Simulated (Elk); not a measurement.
AlN:

```xyz
4
Lattice="3.1130 0.0000 0.0000 -1.5565 2.6959 0.0000 0.0000 0.0000 4.9810" Properties=species:S:1:pos:R:3 pbc="T T T"
Al    1.5565    0.8986    2.4905
Al    0.0000    1.7973    0.0000
N     1.5565    0.8986    4.3833
N     0.0000    1.7973    1.8928
```

Base run:

```yaml
Program: Elk 11.2.3 (patched build)
Functional: PBE
Potentials_or_basis: APW+lo
rgkmax: 8
k_mesh: 10 × 10 × 6
Occupations: fermi-dirac, width 0.05 eV
Spin: no spin polarisation
```

Its results: band gap on the k mesh 4.22 eV, direct.

Task: The run is repeated on the same cell with these changes: functional from PBE to TB-mBJ. What comes out?

Result: Band gap on the k mesh 5.55 eV, direct.

Caveats: this is a model potential without an energy functional, so only levels have meaning (some runs).

Not every run made on this cell is shown here.

Wall time of the runs with 4 atoms in the input: PBE band structure, 1.7 min; TB-mBJ band structure, 4.6 min. They ran on 4 threads of AMD EPYC 7R43 (Zen 3). The times give a sense of scale, and aren't a controlled comparison. The hosts were shared, so the times are rough.
